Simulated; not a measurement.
## Ge2Mo under changes of volume

One of the cells (15.041 Å³/atom); the others are scaled copies at fixed shape and fractional positions:

```
Mo Ge
1.0
    -1.66010    1.66010    4.09319
     1.66010   -1.66010    4.09319
     1.66010    1.66010   -4.09319
Mo Ge
1 2
Direct
  0.00000 0.00000 0.00000
  0.33833 0.33833 0.00000
  0.66167 0.66167 0.00000
```

The cell comes from a database or a generator and needn't be the stable form of this composition.

| Property | Result |
| --- | --- |
| Program | unnamed code |
| Functional | LDA |
| Potentials or basis | built-in PAW |
| Cutoff | 420 eV (not typed: the program's choice for these potentials) |
| k mesh | 11 × 11 × 11 |
| Occupations | fermi-dirac, width 0.05 eV |
| Spin | no spin polarisation |

```tsv
volume (Å³/atom)	energy over the lowest point (meV/atom)	pressure (GPa)	largest force (eV/Å)
14.138	6.74	5.9	0.184
14.439	0.00	1.5	0.115
14.740	1.02	-2.4	0.050
15.041	8.94	-5.9	0.010
15.341	22.98	-8.9	0.067
15.642	42.46	-11.7	0.119
15.943	?	?	?
```

Problem. What does the run at 15.943 Å³/atom give?

Solution. Energy over the lowest point 66.76 meV/atom; pressure -14.1 GPa; largest force 0.169 eV/Å.

Worked out: A Birch-Murnaghan fit of order 3 (a polynomial in V^(-2/3)) to the other rows has its minimum at 14.55 Å³/atom with B0 = V·E''(V) = 192 GPa and B' = 4.7 at fixed shape and positions, which overstates the stiffness. It gives 66.80 meV/atom at 15.943 Å³/atom, against the run's 66.76, and -dE/dV = -14.1 GPa, against -14.1.

Energies are extrapolated to zero smearing.

Caveats: the PAW data sets come from PBE, with cores solved anew for the run's functional, which leaves a small shift of forces and pressure.

Cost: 7 timed runs behind this (LDA single point; inputs of 3 atoms) took 5.2 to 8.8 s of wall time each (median 6.4 s), on one thread of Intel Xeon at 2.3 GHz. Launch command: `dft run input.yaml --threads 1 --pin off --max-ram 3584MiB --backend cpu --events-out ev --progress --plain --runs-dir out`. The hosts were shared, and the program was a development build.
